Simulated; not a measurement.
HBr on a (100) slab of Pt (Fm-3m (No. 225)), 4 planes, outer planes Pt (top) and Pt (bottom), 1 a cell of 31.5 Å², relaxed and still whole (its atoms last):

```
CELL_PARAMETERS angstrom
5.61458 0.00000 0.00000
0.00000 5.61458 0.00000
0.00000 0.00000 25.48417
ATOMIC_POSITIONS crystal
Pt 0.25000 0.25000 0.31392
Pt 0.25000 0.75000 0.31392
Pt 0.75000 0.25000 0.31392
Pt 0.75000 0.75000 0.31392
Pt 0.50000 0.50000 0.39181
Pt 0.50000 0.00000 0.39181
Pt 0.00000 0.50000 0.39181
Pt 0.00000 0.00000 0.39181
Pt 0.75023 0.75023 0.46808
Pt 0.75023 0.24977 0.46808
Pt 0.24977 0.75023 0.46808
Pt 0.24977 0.24977 0.46808
Pt 0.00000 0.00000 0.54431
Pt 0.00000 0.50000 0.54287
Pt 0.50000 0.00000 0.54287
Pt 0.50000 0.50000 0.54282
Br 0.00000 0.00000 0.67913
H 0.00000 0.00000 0.61938
```

All numbers below come from an electronic-structure code, DFT PBE, scalar-relativistic, plane waves, PAW. Plane waves to 420 eV, a k mesh through Γ of 4×4×1 on the computed 18-atom cell and Gaussian smearing (0.10 eV); no spin polarisation. A dipole correction removes the field between periodic images along c.

It binds with 0.19 eV a molecule against the clean slab and the free molecule (no zero-point or thermal terms); its shortest contact is H–Pt 1.91 Å. Take first-order desorption with no barrier to adsorption, no reaction on the face and an assumed prefactor of 10^13 s⁻¹.

Problem. How long does a molecule stay at 573 K?

Solution. τ = ν⁻¹·exp(E/k_BT) with k_BT = 0.0494 eV: E/k_BT = 3.8, so τ ≈ 5×10^-12 s. At about one hit a site a second (10⁻⁶ mbar) the coverage is near τ × 1 s⁻¹, so a layer needs more than atmospheric pressure.

Problem. Where does its peak lie in a desorption experiment heated at 2 K/s?

Solution. The peak obeys E/(k_B·T_p²) = (ν/β)·exp(−E/k_BT_p). Solving gives T_p ≈ 73 K (E/k_BT_p = 30.1). An error of 0.1 eV in E moves it by about 39 K, and larger molecules have larger prefactors, which lowers it.

Problem. Another start (flat) ends as Br + H with E_ads = -1.33 eV (negative is bound). What does this add?

Solution. The reacted state lies 1.13 eV below the whole molecule, and a relaxation reached it with no barrier from that start. The whole molecule may then be a precursor, and τ and T_p above hold only if it doesn't react first.

This functional has no dispersion correction, so weak binding is underestimated.

Wall times, where recorded: PBE cell relaxation, 7.8 s on one thread; PBE single point (3 runs, 2 to 18 atoms), 1.8 to 24 s each on 4 threads; PBE relaxation (4 runs, 2 to 18 atoms), 10 s to 11 min each on 4 threads. They ran on various Arm Neoverse and Intel Xeon processors. Launch command of the longest: `dft run input.yaml --threads 4 --pin off --max-ram 10240MiB --backend cpu --events-out ev --progress --plain --runs-dir out`. This isn't a like-for-like benchmark. The hosts were shared with other jobs. The program was a development build.
